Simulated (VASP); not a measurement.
A run of VASP 6.6.1:

The input POSCAR:

```
MgTe
1.0
    4.5200000000      0.0000000000      0.0000000000
   -2.2600000000      3.9144348251      0.0000000000
    0.0000000000      0.0000000000      7.3300000000
Te Mg
2 2
Direct
    0.6666666667      0.3333333333      0.8850000000
    0.3333333333      0.6666666667      0.3850000000
    0.6666666667      0.3333333333      0.5000000000
    0.3333333333      0.6666666667      0.0000000000
```

File INCAR.step1:

```
PREC = Accurate
ENCUT = 520
EDIFF = 1E-5
ISMEAR = -1
SIGMA = 0.05
LREAL = False
LASPH = True
NELM = 100
ALGO = Normal
ISIF = 2
LWAVE = True
LCHARG = False
LNONCOLLINEAR = True
MAGMOM = 0 0 0 0 0 0 0 0 0 0 0 0
LORBIT = 11
LSORBIT = True
GGA_COMPAT = False
GGA = PE
```

INCAR.step2

```
PREC = Accurate
ENCUT = 520
EDIFF = 1E-6
ISMEAR = -1
SIGMA = 0.05
LREAL = False
LASPH = True
NELM = 100
ALGO = Normal
ISIF = 2
LWAVE = False
LCHARG = False
LNONCOLLINEAR = True
MAGMOM = 0 0 0 0 0 0 0 0 0 0 0 0
LORBIT = 11
LSORBIT = True
GGA_COMPAT = False
METAGGA = MBJ
ISTART = 1
```

The input KPOINTS:

```
regular mesh
0
Gamma
  5 5 3
```

File KPOINTS_OPT:

```
path GMKGALHA,LM,KH
10
line-mode
reciprocal
 0.0000000000  0.0000000000  0.0000000000  G
 0.5000000000  0.0000000000  0.0000000000  M

 0.5000000000  0.0000000000  0.0000000000  M
 0.3333333333  0.3333333333  0.0000000000  K

 0.3333333333  0.3333333333  0.0000000000  K
 0.0000000000  0.0000000000  0.0000000000  G

 0.0000000000  0.0000000000  0.0000000000  G
 0.0000000000  0.0000000000  0.5000000000  A

 0.0000000000  0.0000000000  0.5000000000  A
 0.5000000000  0.0000000000  0.5000000000  L

 0.5000000000  0.0000000000  0.5000000000  L
 0.3333333333  0.3333333333  0.5000000000  H

 0.3333333333  0.3333333333  0.5000000000  H
 0.0000000000  0.0000000000  0.5000000000  A

 0.5000000000  0.0000000000  0.5000000000  L
 0.5000000000  0.0000000000  0.0000000000  M

 0.3333333333  0.3333333333  0.0000000000  K
 0.3333333333  0.3333333333  0.5000000000  H
```

Potentials or basis: VASP PAW PBE potentials, release 64 (Te, Mg).

Run with:

```sh
$ cat potpaw_PBE.64/Te/POTCAR potpaw_PBE.64/Mg/POTCAR > POTCAR
$ cp INCAR.step1 INCAR
$ mpirun -np 1 vasp_ncl > vasp.out
$ cp INCAR.step2 INCAR
$ mpirun -np 1 vasp_ncl > vasp.out
```

Hardware: 1 thread of Intel(R) Xeon(R) Platinum 8488C (Sapphire Rapids) (shared host).

**Question.** How long does it take, and how much memory?

**Answer.** Wall time 17 min on 1 thread of Intel(R) Xeon(R) Platinum 8488C (Sapphire Rapids) (shared host), peak memory 0.64 GiB. Counts: scf iterations 94, k points 15.
